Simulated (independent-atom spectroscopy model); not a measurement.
X-ray fluorescence of CsBa₂Nb₃O₁₀

Material: CsBa₂Nb₃O₁₀, density 5.705 g/cm³ (from a cell in the Crystallography Open Database). Simulated primary fluorescence of a thick homogeneous sample (Sherman equation, xraylib cascade cross sections); no secondary enhancement or detector response. Only a fixed set of main lines is modelled (Kα, Kβ; from Sc Lℓ, Lη, Lα, Lβ1-4,6,15, Lγ1-3; from Gd Mα and Mβ, which are rough), and Siegbahn partners within 80 eV are merged at their weighted mean. Lines under 1 keV or 0.3 % are left out.

Conditions: 17.479 keV photons, incidence 30°, take-off 60° from the surface.

| energy (keV) | assignment | relative intensity | depth (μm) |
| --- | --- | --- | --- |
| 2.166 | Nb Lα1,2 | 6.9 | 1.2 |
| 2.257 | Nb Lβ1 | 2.5 | 1.3 |
| 2.329 | Nb Lβ3,4 | 1.7 | 1.4 |
| 3.795 | Cs Lℓ | 1.1 | 2.4 |
| 3.954 | Ba Lℓ | 2.9 | 2.6 |
| 4.142 | Cs Lη | 0.60 | 2.9 |
| 4.285 | Cs Lα1,2 | 39.7 | 3.2 |
| 4.331 | Ba Lη | 1.5 | 3.2 |
| 4.465 | Ba Lα1,2 | 100.0 | 3.5 |
| 4.620 | Cs Lβ1 | 27.7 | 3.8 |
| 4.690 | Cs Lβ3,4 | 17.4 | 3.9 |
| 4.781 | Cs Lβ6 | 0.43 | 4.1 |
| 4.827 | Ba Lβ1 | 70.2 | 4.2 |
| 4.897 | Ba Lβ3,4 | 42.3 | 4.3 |
| 4.935 | Cs Lβ2,15 | 8.4 | 4.4 |
| 4.994 | Ba Lβ6 | 1.1 | 4.5 |
| 5.157 | Ba Lβ2,15 | 18.2 | 4.0 |
| 5.281 | Cs Lγ1 | 3.6 | 3.1 |
| 5.531 | Ba Lγ1 | 8.9 | 3.2 |
| 5.549 | Cs Lγ2,3 | 3.3 | 3.3 |
| 5.804 | Ba Lγ2,3 | 7.0 | 3.1 |

The depth is the 1/e sampling depth of each line in this geometry.

Q: How do the shares of the listed intensity compare with the atomic fractions?

A: Ba: 69.0 % of the intensity, 12.5 % of the atoms; Cs: 28.0 % of the intensity, 6.2 % of the atoms; Nb: 3.0 % of the intensity, 18.8 % of the atoms. Excitation, fluorescence yield and absorption in the matrix differ from line to line. No peak is listed for O (not excited, outside the range or under the cut).
